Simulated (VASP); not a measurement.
Crystal: Nb2CS.

```
Nb S C
1.0
     3.34360    0.00000    0.00000
    -1.67180    2.89564    0.00000
     0.00000    0.00000   11.58094
Nb S C
4 2 2
Direct
  0.66667 0.33333 0.59466
  0.33333 0.66667 0.09466
  0.33333 0.66667 0.40534
  0.66667 0.33333 0.90534
  0.66667 0.33333 0.25000
  0.33333 0.66667 0.75000
  0.00000 0.00000 0.50000
  0.00000 0.00000 0.00000
```

The cell comes from a database or a generator and needn't be the stable form of this composition.

Program: VASP 6.6.1. Alike in all runs: no spin polarisation; cell as given; k mesh 9 × 9 × 3; cutoff (eV) 520.

Question: Order these runs on this cell by their pressure, lowest first.
A. level PBE; potentials or basis VASP PAW PBE potentials, release 54 (Nb_sv, S, C); smearing gaussian 0.02 eV; further INCAR settings ALGO = Fast; EDIFF = 1e-06
B. level PBEsol+D3(BJ); potentials or basis VASP PAW PBE potentials, release 54 (Nb_sv, S, C); smearing gaussian 0.1 eV; further INCAR settings ALGO = Fast; EDIFF = 1e-06; NBANDS = 60
C. level SCAN+D3(BJ)+U; potentials or basis VASP PAW PBE potentials, release 64 (Nb_sv, S, C); U Nb d U = 7 eV; smearing fermi-dirac 0.1 eV; further INCAR settings ALGO = Normal; EDIFF = 1e-06

Answer: B (-15.0 GPa), A (-3.2 GPa), C (5.1 GPa).

Caveats: the PAW data sets were made with another functional, which shifts forces and pressure a little (some runs); pairwise dispersion overbinds metals, which lowers pressure and volume (some runs); U without spin polarisation on a metal has little footing (some runs).

Cost: 3 timed runs behind this (inputs of 8 atoms) took 3.8 to 7.9 min of wall time each, on one MPI rank of Intel Xeon 6975P-C (Granite Rapids). For example: PBE single point, 4.7 min. Launch command: `mpirun -np 1 vasp_std > vasp.out`. The hosts were shared with other jobs, which can slow a run.
